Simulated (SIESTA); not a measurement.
The system is CuO.

```xyz
4
Lattice="1.9910 -2.1536 0.0000 1.9910 2.1536 0.0000 0.0000 0.0000 5.1559" Properties=species:S:1:pos:R:3 pbc="T T T"
Cu    0.9955   -1.0768    0.0000
Cu    0.9955    1.0768    2.5780
O     1.9910    0.0000    1.2890
O     1.9910    0.0000    3.8669
```

Measurements of this composition are mostly on another form, of space group No. 15.

* Program: SIESTA 5.4.2
* Task: single point
* Functional: PBEsol
* Potentials or basis: PseudoDojo 0.4 standard (PBEsol files)
* Basis: DZP (energy shift 0.003 Ry; two zetas on semicore shells)
* Grid cutoff: 800 Ry
* Energy shift: 0.003 Ry
* k mesh: 9 × 9 × 5
* Occupations: fermi-dirac, width 0.05 eV
* Spin: no spin polarisation

On this cell: pressure -4.7 GPa; largest force under 0.003 eV/Å; band gap on the k mesh none (metal or under the smearing width).

The same run follows on a disturbed copy (atoms moved at random, drawn with an rms of 0.05 Å):

```xyz
4
Lattice="1.9910 -2.1536 0.0000 1.9910 2.1536 0.0000 0.0000 0.0000 5.1559" Properties=species:S:1:pos:R:3 pbc="T T T"
Cu    0.9825   -1.0968   -0.0160
Cu    0.9693    1.0564    2.5449
O     1.9939    0.0278    1.2999
O     2.0088   -0.0174    3.8223
```

**Question.** What does the disturbed cell give?

**Answer.** The energy (extrapolated to zero smearing) moves by +7.6 meV/atom; pressure -4.4 GPa; largest force 0.648 eV/Å; band gap on the k mesh none (metal or under the smearing width).

Forces in eV/Å, atoms in the order of the input:
```
Cu   0.299  0.324 -0.091
Cu   0.191  0.070  0.259
O   -0.185 -0.324 -0.530
O   -0.306 -0.071  0.364
```

Stress tensor (GPa, compression positive):
```
-3.78 -1.05 -1.01
-1.05 -4.84  0.41
-1.01  0.41 -4.61
```

Caveats: short orbitals over semicore shells can move pressures by several GPa; the basis of atomic orbitals isn't converged, which shifts pressures, moduli and gaps; the run has no spin polarisation; semilocal functionals often make such compounds metallic where correlation or magnetic order opens a gap, which also shifts bond lengths.

Cost: of two timed runs behind this (PBEsol single point; inputs of 4 atoms), the shorter took 42 s of wall time and the longer 51 s, on one thread of Arm Neoverse V2. Launch command of the longer: `siesta CuO.fdf > CuO.out 2>&1`. The hosts were shared with other jobs, which can slow a run.
